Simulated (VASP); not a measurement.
# Projections on local functions: site index beyond the cell

Each of these inputs has this fault, where another one for the same material works.

| Material | Functional | What happens |
|---|---|---|
| SiC, F-43m (no. 216) | PBE | stops |
| Si, Fd-3m (no. 227) | LDA | stops |
| C, P6_3/mmc (no. 194) | PBE | stops |
| InAs, F-43m (no. 216) | PBE | stops |
| GaP, F-43m (no. 216) | PBEsol | stops |
| Ge, Fd-3m (no. 227) | LDA | stops |
| MoS₂, R3m (no. 160) | PBE | stops |

VASP's message: «LPRJ_READER: ERROR: site index of function: 1 out of range: 99».

The input for SiC that works:

INCAR.step1:
```
PREC = Accurate ; ENCUT = 500
EDIFF = 1E-6 ; ISMEAR = 0
SIGMA = 0.02 ; LASPH = T
LREAL = F ; ALGO = Normal
NELM = 120 ; LWAVE = T
LCHARG = F ; NBANDS = 15
KPAR = 2 ; GGA = PE
```

INCAR.step2:
```
ALGO = None
EDIFF = 1E-6
ENCUT = 500
GGA = PE
ISMEAR = 0
ISTART = 1
LASPH = T
LCHARG = F
LOCPROJ = "1 : s : Pr
1 : p : Pr
2 : s : Pr
2 : p : Pr"
LREAL = F
LWAVE = F
NBANDS = 15
NELM = 1
PREC = Accurate
SIGMA = 0.02
```

INCAR.step3:
```
ALGO = None
EDIFF = 1E-6
ENCUT = 500
GGA = PE
ISMEAR = 0
ISTART = 1
LASPH = T
LCHARG = F
LOCPROJ = "1 : s : Hy 1 2.0
1 : p : Hy 1 2.0
2 : s : Hy 1 2.0
2 : p : Hy 1 2.0"
LREAL = F
LWAVE = F
NBANDS = 15
NELM = 1
PREC = Accurate
SIGMA = 0.02
```

KPOINTS:
```
Automatic mesh
0
Gamma
  7 7 7
  0 0 0
```

POSCAR:
```
SiC
1.0
    0.0000000000      2.1790000000      2.1790000000
    2.1790000000      0.0000000000      2.1790000000
    2.1790000000      2.1790000000      0.0000000000
Si C
1 1
Direct
    0.0000000000      0.0000000000      0.0000000000
    0.7500000000      0.7500000000      0.7500000000
```

Commands (each step's output is kept before the next begins):
```
cat potpaw_PBE.64/Si/POTCAR potpaw_PBE.64/C/POTCAR > POTCAR
cp INCAR.step1 INCAR
mpirun -np 2 vasp_std > vasp.out
cp INCAR.step2 INCAR
mpirun -np 1 vasp_std > vasp.out
cp INCAR.step3 INCAR
mpirun -np 1 vasp_std > vasp.out
```

Changes against the working input:
```
(step 2)
- LOCPROJ = "1 : s : Pr
1 : p : Pr
2 : s : Pr
2 : p : Pr"
+ LOCPROJ = 99 : s : Hy
```
